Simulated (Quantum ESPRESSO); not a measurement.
The system is TiSeS.

```
Se Ti S
1.0
     3.48827    0.00000    0.00000
    -1.74413    3.02093    0.00000
     0.00000    0.00000    6.18189
Se Ti S
1 1 1
Direct
  0.66667 0.33333 0.24321
  0.33333 0.66667 0.98598
  0.00000 0.00000 0.77081
```

The cell comes from a database or a generator and needn't be the stable form of this composition.

Base run:

```yaml
Program: Quantum ESPRESSO 7.5
Functional: PBEsol
Potentials_or_basis: GBRV 1.5 PBEsol
Cutoff: 612 eV
Density_cutoff: 4898 eV
k_mesh: 9 × 9 × 5
Occupations: fermi-dirac, width 0.05 eV
Spin: no spin polarisation
```

Its results: band gap on the k mesh none (metal or under the smearing width); pressure -2.8 GPa; largest force 0.160 eV/Å.

**Question.** The run is repeated on the same cell with these changes: functional from PBEsol to LDA; potentials or basis from GBRV 1.5 PBEsol to GBRV 1.5 LDA. What comes out?

**Answer.** Band gap on the k mesh none (metal or under the smearing width); pressure -5.2 GPa; largest force 0.308 eV/Å.

Caveats: this functional lacks dispersion, which binds the layers, so the pressure and a relaxed spacing across them are unreliable (some runs); some levels on the path didn't converge (some runs).

Wall times with 3 atoms in the input: PBEsol single point, 44 s; LDA band structure, 82 s. They ran on 2 MPI ranks of Intel Xeon Platinum 8259CL (Skylake/Cascade Lake). The times give a sense of scale, and aren't a controlled comparison. The hosts were shared with other jobs.
